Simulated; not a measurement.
Runs of the program on Si. It takes space group Cmce (No. 64, orthorhombic). The conventional cell has a = 8.750 Å, b = 5.155 Å, c = 5.183 Å, α = 90.00°, β = 90.00°, γ = 90.00°. Around Si (site symmetry 2) lie 10 Si at 2.60 to 2.84 Å. Around Si (site symmetry m) lie 9 Si at 2.41 to 2.77 Å. This isn't the form of Si at room conditions, which is diamond.

| task | level | cell | k mesh | cutoff (eV) | points for each segment of the path | gap on the mesh (eV) | pressure (GPa) | relaxed volume (Å³/atom) | largest force (eV/Å) |
| --- | --- | --- | --- | --- | --- | --- | --- | --- | --- |
| band structure | HSE06 | as given | 4 × 4 × 4 | 420 | 4 | none | - | - | (b) |
| relaxation of cell and atoms | r2SCAN | relaxed | 6 × 6 × 5 | 500 | - | none | 0.0 | 14.31 | 0.01 |
| band structure | LDA | as given | 6 × 6 × 5 | 420 | 10 | none | (a) | - | 0.07 |
| band structure | r2SCAN | as given | 6 × 6 × 5 | 500 | 10 | none | -2.1 | - | 0.14 |
| relaxation of cell and atoms | LDA | relaxed | 6 × 6 × 5 | 420 | - | none | 0.0 | 14.76 | - |

Alike in all rows: potentials or basis built-in PAW; no spin polarisation; smearing fermi-dirac 0.05 eV.

Problem. Fill in the values left out.

Solution. (a) -3.2; (b) 0.09.

Caveats: the PAW data sets come from PBE, with cores solved anew for the run's functional, which leaves a small shift of forces and pressure; the plane-wave basis is chosen anew once the cell has moved, so the energies of steps on either side of that aren't comparable (some runs).

A k mesh can miss the band edges.

A gap of «none» marks a metal or a gap under the smearing width.

Not every run made on this cell is shown here.

Wall time of the runs with 8 atoms in the input: LDA band structure, 6 s on 4 threads; r2SCAN band structure, 22 s on 4 threads; LDA cell relaxation, 26 s on 4 threads; r2SCAN cell relaxation, 39 s on 4 threads; HSE06 band structure, 63 s on one NVIDIA H100 GPU, with 2 threads. They ran on 2 to 4 threads of various AMD EPYC, Arm Neoverse and Intel Xeon processors, plus one NVIDIA H100 GPU for one of the runs. This isn't a like-for-like benchmark. The hosts were shared, so the times are rough. The program was a development build.
